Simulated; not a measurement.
The system is MnNi3.

```
Ni Mn
1.0
     3.59300    0.00000    0.00000
     0.00000    3.59300    0.00000
     0.00000    0.00000    3.59300
Ni Mn
3 1
Direct
  0.50000 0.50000 0.00000
  0.50000 0.00000 0.50000
  0.00000 0.50000 0.50000
  0.00000 0.00000 0.00000
```

Base run:

- Program: an electronic-structure code
- Functional: PBEsol
- Potentials or basis: built-in PAW
- Cutoff: 420 eV (not typed: the program's choice for these potentials)
- k mesh: 6 × 6 × 6
- Occupations: fermi-dirac, width 0.05 eV
- Spin: collinear spin, ferromagnetic start
- Starting moments: [0.5, 0.5, 0.5, 2.0] μB
- Fixed moment: 3.5 μB

Its results: pressure -14.6 GPa; site moments Ni +0.14; Mn +3.04 μB.

Q: The run is repeated on the same cell with these changes: fixed moment from 3.5 μB to 5.2 μB; moments at the start from [0.5, 0.5, 0.5, 2.0] to [0.74, 0.74, 0.74, 2.97]. What comes out?

A: Pressure -11.8 GPa; site moments Ni +0.65; Mn +3.26 μB.

Caveats: the total moment is fixed, so each spin has its own Fermi level; the PAW data sets come from PBE, with cores solved anew for the run's functional, which leaves a small shift of forces and pressure; the thresholds are loose for stress.

Of two timed runs behind this (PBEsol single point; inputs of 4 atoms), the shorter took 3.8 s of wall time and the longer 6.5 s, on 2 threads of Arm Neoverse V2. Launch command: `dft run input.yaml --threads 2 --pin off --max-ram 5632MiB --backend cpu --events-out ev --progress --plain --runs-dir out`. The hosts were shared, so the times are rough. The program was a development build.
